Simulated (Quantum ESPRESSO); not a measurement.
Runs of Quantum ESPRESSO 7.5 on LaN. The structure is tetragonal, space group P4/nmm (No. 129). Conventional cell: a = 4.458 Å, b = 4.458 Å, c = 3.756 Å, α = 90.00°, β = 90.00°, γ = 90.00°. La (site symmetry 4mm) is surrounded by 4 N at 2.44 Å. Around N (site symmetry -4m2) lie 4 La at 2.44 Å. The cell comes from a database or a generator and needn't be the stable form of this composition.

```tsv
k mesh	mesh quality	pressure (GPa)	largest force (eV/Å)
2 × 2 × 2, shifted	coarse	-6.0	(a)
8 × 8 × 10, shifted	not flagged	-6.3	0.22
6 × 6 × 6, shifted	not flagged	-6.3	0.22
4 × 4 × 4, shifted	not flagged	-6.2	0.23
6 × 6 × 8, shifted	not flagged	-6.3	0.22
```

Alike in all rows: task dielectric tensor; level LDA; potentials or basis GBRV 1.5 LDA; no spin polarisation; cell as given; cutoff (eV) 612; smearing fermi-dirac 0.05 eV.

Q: Fill in the values left out.

A: (a) 0.20.

Caveats: some runs use coarse meshes; the cell is more than 3 GPa from zero pressure, which shifts response properties.

Run times: 5 timed runs behind this (inputs of 4 atoms) took 5.7 to 29 min of wall time each (median 14 min), on one thread of Intel Xeon at 2.5 GHz (Skylake/Cascade Lake). The hosts were shared with other jobs.
